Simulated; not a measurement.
# SrCd (P1): reference runs

How does SrCd come out in PBE? The cell is run as given.

Program: an electronic-structure code. These are calculated values, not measurements. Logs are shortened: lines on timing, memory, paths and dates and some standing lists are left out, and cuts for length are marked.

## 1. The cell of the first run

The typed cell holds 2 atoms: a = 4.150 Å, b = 3.787 Å, c = 4.090 Å, α = 91.66°, β = 84.88°, γ = 84.56°.

## 2. Single point, PBE (cell sheared at random, sigma 0.06, atoms nudged by 0.01 Å)

input.yaml

```yaml
crystal:
  lattice:
    - [4.14140994, 0.18939948, 0.18568608]
    - [0.18939948, 3.78194531, -0.06151352]
    - [0.18568608, -0.06151352, 4.08564475]
  atoms:
    - { symbol: Sr, position: [0.5042154, 0.4997467, 0.50202775] }
    - { symbol: Cd, position: [0.9957846, 0.0002533, 0.99797225] }
kpoints:
  mp_grid: { grid: [7, 7, 7] }
scf:
  occupations: { method: fermi_dirac, width: 0.05 }
hamiltonian:
  xc: pbe
  pseudopotentials: { kind: all_electron, lapw: { basis_error: 0.001 } }
output:
  forces: true
  stress: true
  eigenvalues: true
  populations: true
```

Potentials or basis: all-electron LAPW, scalar-relativistic.

Launch:

```sh
dft run input.yaml --threads 2 --pin off --max-ram 6144MiB --backend cpu --events-out ev --progress --plain --runs-dir out
```

Standard output:

```text
Warning: RAYON_NUM_THREADS=2 ignored (pool sized by the plan → 2); use --threads N
Sr: projections on atomic orbitals take those of the free atom 1s2 2s2 2p6 3s2 3p6 3d10 4s2 4p6 5s2, of charge +0.00 (hamiltonian.pseudopotentials.projection_atoms)
Cd: projections on atomic orbitals take those of the free atom 1s2 2s2 2p6 3s2 3p6 3d10 4s2 4p6 4d10 5s2, of charge +0.00 (hamiltonian.pseudopotentials.projection_atoms)
LAPW: plane waves up to 6.570 Å⁻¹, error target 1.0e-3 eV per atom; small_component_spin mean_spin; Sr in spheres of 1.517 Å, 26 of its electrons in bands, Dirac shells []; Cd in spheres of 1.690 Å, 20 of its electrons in bands, Dirac shells [] (how accurate: hamiltonian.pseudopotentials.lapw.basis_error, Limitations)
Engine: dft, x86_64-unknown-linux-gnu
Pseudopotentials: kind: all_electron
Pseudopotential: Sr, LAPW, valence charge 26, lapw/all_electron/scalar/gaussian/Sr, Koelling and Harmon's equation, gaussian nucleus
Pseudopotential: Cd, LAPW, valence charge 20, lapw/all_electron/scalar/gaussian/Cd, Koelling and Harmon's equation, gaussian nucleus
Functional definition: PBE
  parameter kappa = 0.804
  parameter beta = 0.06672455060314922
  exchange = pbe_x(kappa = kappa, mu = beta*pi^2/3)
  correlation = pbe_c(beta = beta)
Crystal: 2 atoms, lattice volume = 63.695 Å³
Basis set: ecut = 164.46897818041728 eV, 305 PW (Γ), exchange–correlation at level 2
Bands: 28, of which v1, the nominal top of the filled ones, is band 23 counted from 1 (22 counted from 0)
Symmetry: 1 space group operations
Space group: P1 (ITA 1), of the structure as read, at distance tolerance 4.0e-5 Å
k-points: 172 of 343 (time reversal used)
Non-local potential: Sr, projectors of the file, none
Non-local potential: Cd, projectors of the file, none
Initial density: superposition of atomic densities (chi_scale 0.1, normalization cell, long waves kept (reshape's long-wave potential 0.00 eV rms))
Initial wavefunctions: plane waves of lowest kinetic energy (no species holds an atomic orbital)
Functional: x = pbe(κ = 0.804, μ = 0.2195149727645171), c = pbe(β = 0.06672455060314922)
iter 1 solved again at ethr=8.87e-5 eV; its pass at ethr=1.00e-1 eV (dr2=4.08e-2 eV) is discarded
SCF iter   1: F=—  HF=-238755.200919 eV  |F-HF|=—  |Δ(HF+E_count)|=         —  Δρ=7.16e-3  dr2=4.09e-2  ethr=8.87e-5  ⟨swp⟩=3.0  Hψ=30946  notcnv=0
preconditioner: auto → Kerker (q_TF=auto, 2.584 Å⁻¹)  [metal: Δε(μ)=0.017 eV  Ē_g=12.606 eV  σ=0.050 eV  W_gap=0.08  n_scr=18 (ndim 8)  ℏωp=20.8 eV  f_vac=0.000  D(μ)=1.51/eV (n_scr^D=8)]
SCF iter   2: F=—  HF=-238755.087779 eV  |F-HF|=—  |Δ(HF+E_count)|=   1.13e-1  Δρ=3.54e-3  dr2=1.05e-2  ethr=8.87e-5  ⟨swp⟩=3.0  Hψ=16455  notcnv=0
SCF iter   3: F=—  HF=-238755.071766 eV  |F-HF|=—  |Δ(HF+E_count)|=   1.60e-2  Δρ=3.06e-3  dr2=7.34e-3  ethr=2.29e-5  ⟨swp⟩=2.0  Hψ=14505  notcnv=0
SCF iter   4: F=—  HF=-238755.074217 eV  |F-HF|=—  |Δ(HF+E_count)|=   2.45e-3  Δρ=1.66e-3  dr2=2.83e-3  ethr=1.60e-5  ⟨swp⟩=2.3  Hψ=14571  notcnv=0
iter 5 solved again at ethr=3.80e-7 eV; its pass at ethr=6.15e-6 eV (dr2=1.75e-4 eV) is discarded
SCF iter   5: F=—  HF=-238755.075002 eV  |F-HF|=—  |Δ(HF+E_count)|=   7.85e-4  Δρ=3.34e-4  dr2=1.75e-4  ethr=3.80e-7  ⟨swp⟩=2.0  Hψ=24697  notcnv=0
SCF iter   6: F=—  HF=-238755.074960 eV  |F-HF|=—  |Δ(HF+E_count)|=   4.22e-5  Δρ=8.97e-5  dr2=1.08e-5  ethr=3.80e-7  ⟨swp⟩=2.4  Hψ=14584  notcnv=0
SCF iter   7: F=—  HF=-238755.074964 eV  |F-HF|=—  |Δ(HF+E_count)|=   4.29e-6  Δρ=5.23e-5  dr2=4.65e-6  ethr=2.34e-8  ⟨swp⟩=2.0  Hψ=14506  notcnv=0
SCF iter   8: F=—  HF=-238755.074962 eV  |F-HF|=—  |Δ(HF+E_count)|=   2.20e-6  Δρ=3.08e-5  dr2=1.70e-6  ethr=1.01e-8  ⟨swp⟩=2.0  Hψ=14506  notcnv=0
SCF iter   9: F=-238755.074962 eV  HF=-238755.074962 eV  |F-HF|=1.17e-7  |Δ(HF+E_count)|=   3.28e-7  Δρ=7.75e-6  dr2=8.38e-8  ethr=3.69e-9  ⟨swp⟩=2.7  Hψ=14659  notcnv=0
SCF 1 converged in 9 iterations: F = -238755.074962 eV  dr2 = 8.38e-8
SCF converged after 9 iterations
Free energy (F): -238755.074962 eV
Harris-Foulkes:  -238755.074962 eV  (|F-HF|=1.17e-7)
Internal energy: -238755.062350 eV  (E = F + TS)
E sigma→0 (E₀):  -238755.068656 eV
Entropy (-TS):   -0.012611 eV (-6.306 meV/atom)
Fermi energy:    10.497858 eV
--- Per-component energies (eV) ---
  E_band       = -3110.900951
  E_kinetic    = 248566.047580
  E_xc         = -7072.593451
  E_electrostatic = -480248.516479  (all electrons and nuclei)
  E_smearing   = -0.012611  (= −TS)
  E_closure    = 0.000000  (closes the sum)
  E_atoms      = -238752.187135  (free atoms, spherical and without spin; not in F)
  Σ components = -238755.074962   (vs F -238755.074962, Δ=0.00e0)
  Basis errors (estimates in eV, not in F): energy 3.7e-4 per atom: plane waves 3.4e-4 (1.8e-4 summed), levels above the bands 1.1e-46, relativity 5.5e-8, radial functions 3.0e-5, core shells 6.9e-7; eigenvalues (radial functions only) 2.7e-6; not estimated: angular momenta, meshes, grids; target (lapw.basis_error) 1.0e-3; muffin-tin radii Sr 1.517 Å, Cd 1.690 Å
--- Forces (eV/Å), atoms counted from 1 ---
  atom   1  Sr    -0.06107071     0.02348353    -0.00451651
  atom   2  Cd     0.06107061    -0.02348329     0.00451631
  max |Σ_I F_I| component: 2.44e-7 eV/Å
--- Stress (GPa, compression-positive) ---
        1.606524      -2.380582      -2.641182
       -2.380582       2.963827       1.239915
       -2.641182       1.239915       2.049378
  P = ⅓ Tr σ = 2.2066 GPa (22.066 kbar)
--- Band table (eV; the first three rows and the last of 172) ---
  k-point 0: bands = ["-240.2868", "-240.2764", "-240.2758", "-112.2288", "-112.2243", "-112.2239", "-112.2182", "-112.2169", "-92.2602", "-53.3402", "-53.2852", "-53.2726", "-25.2951", "-7.2896", "-7.2354", "-7.1944", "1.7434", "1.7790", "1.8351", "1.9403", "1.9940", "4.6465", "11.8106", "11.8259", "14.0028", "14.1728", "15.1181", "15.5339"]
  k-point 1: bands = ["-240.2868", "-240.2764", "-240.2758", "-112.2288", "-112.2243", "-112.2239", "-112.2182", "-112.2169", "-92.2602", "-53.3402", "-53.2852", "-53.2726", "-25.2933", "-7.3103", "-7.2506", "-7.1926", "1.7523", "1.8022", "1.8410", "1.9389", "1.9902", "4.8776", "11.2752", "11.8646", "13.4327", "13.9981", "14.7057", "15.6330"]
  k-point 2: bands = ["-240.2868", "-240.2764", "-240.2758", "-112.2288", "-112.2243", "-112.2239", "-112.2182", "-112.2169", "-92.2602", "-53.3402", "-53.2853", "-53.2726", "-25.2893", "-7.3834", "-7.2572", "-7.1877", "1.7658", "1.8457", "1.8669", "1.9349", "1.9847", "5.5378", "9.8385", "11.9262", "12.7653", "14.0150", "14.6219", "15.6555"]
  k-point 171: bands = ["-240.2868", "-240.2764", "-240.2758", "-112.2288", "-112.2243", "-112.2239", "-112.2182", "-112.2169", "-92.2602", "-53.3403", "-53.2853", "-53.2727", "-25.2815", "-7.4169", "-7.2801", "-7.2478", "1.8033", "1.8263", "1.9129", "1.9157", "1.9789", "6.7922", "8.6930", "11.6245", "12.6374", "13.1953", "14.7908", "16.2261"]
--- Löwdin populations: 2 sites ---
  site symbol       q [e]
     0     Sr     37.2520
     1     Cd     47.6632
  spilling = 0.012615 (of n_electrons = 86.000000)
```

Run time: 25 s. Hardware: 2 threads of AMD EPYC 7B13 (Zen 3), shared host; peak memory 0.55 GiB.

Results:

```yaml
Free_energy: -238755.0750 eV
Pressure: 2.2 GPa
Largest_force: 0.066 eV/Å
Band_gap_on_the_k_mesh: none (metal or under the smearing width)
```

Forces in eV/Å, atoms in the order of the input:
```
Sr  -0.061  0.023 -0.005
Cd   0.061 -0.023  0.005
```
